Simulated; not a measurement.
## LuRu3B2

**What was measured.** A cell as deposited of hexagonal LuRu3B2 (space group P6/mmm), temperature not stated, from the Crystallography Open Database (1980, doi:10.1021/ic50213a022), has a, c = 5.439, 3.016 Å and 12.88 Å³/atom.

Level of theory: DFT, PBE, scalar-relativistic, no spin polarisation; plane waves to 420 eV with PAW datasets, 6×6×10 k-mesh, Gaussian smearing of 0.05 eV. The datasets are the program's generated set soft_2.

```
Lu B Ru
1.0
     5.47182    0.00000    0.00000
    -2.73591    4.73873    0.00000
     0.00000    0.00000    3.01939
Lu B Ru
1 2 3
Direct
  0.00000 0.00000 0.00000
  0.33333 0.66667 0.00000
  0.66667 0.33333 0.00000
  0.50000 0.00000 0.50000
  0.50000 0.50000 0.50000
  0.00000 0.50000 0.50000
```

The chain of runs began from a cell as deposited in COD, expanded in volume.

The geometry was relaxed with PBE and stays fixed; the gap of the first row includes a band path, the others are on their meshes. A negative pressure means that the level wants a smaller cell.

```csv
level,k-mesh,gap (eV),P (GPa),f electrons (Löwdin),rough cost (core-min)
PBE,6×6×10,metal,0.0,13.99,–
```

(1) One more run on this cell gave a gap of zero (metallic), a pressure of -3.6 GPa. Which level was it?
A. r²SCAN (6×6×10, 500 eV)
B. LDA (6×6×10)
C. PBE with spin–orbit coupling (6×6×10)
D. PBEsol (6×6×10)

(2) One more run on this cell gave a gap of zero (metallic), a pressure of -6.9 GPa. Which level was it?
A. LDA (6×6×10)
B. PBE with spin–orbit coupling (6×6×10)
C. r²SCAN (6×6×10, 500 eV)
D. PBEsol (6×6×10)

Answers:

(1) A.

(2) D.

The levels offered and not asked for:
```tsv
level	k-mesh	gap (eV)	P (GPa)	f electrons (Löwdin)	rough cost (core-min)
LDA	6×6×10	metal	-12.0	13.99	0.24
PBE with spin–orbit coupling	6×6×10	metal	-0.1	13.99	2.6
```

**Why the levels differ.**

To first order a pressure P at this geometry moves the equilibrium volume by ΔV/V ≈ P/B0, with B0 = 228 GPa from PBE's equation of state: r²SCAN −3.62/227.7 = −1.6 %, about 12.8 Å³/atom; PBEsol −6.94/227.7 = −3.0 %, about 12.7 Å³/atom; LDA −11.96/227.7 = −5.3 %, about 12.4 Å³/atom (from 13.05). These are estimates, not relaxations.

The database's cell has 12.88 Å³/atom; among these estimates r²SCAN comes closest.

The pressures rise from LDA over PBEsol to PBE. The gradient terms favour an uneven density and so weaken the binding; PBEsol's are smaller than PBE's, and LDA has none.

**Comparison.** The computed cell (5.472, 3.019 Å, 13.05 Å³/atom) differs from the database's by +1.3 % in volume, about +0.4 % in length. PBE usually overestimates volumes by a few per cent.

The cell is a metal with an odd number of electrons, and spin polarisation wasn't tried.

Pressures are a third of the stress tensor's trace; costs are rough, on shared cores (Arm Neoverse V1).
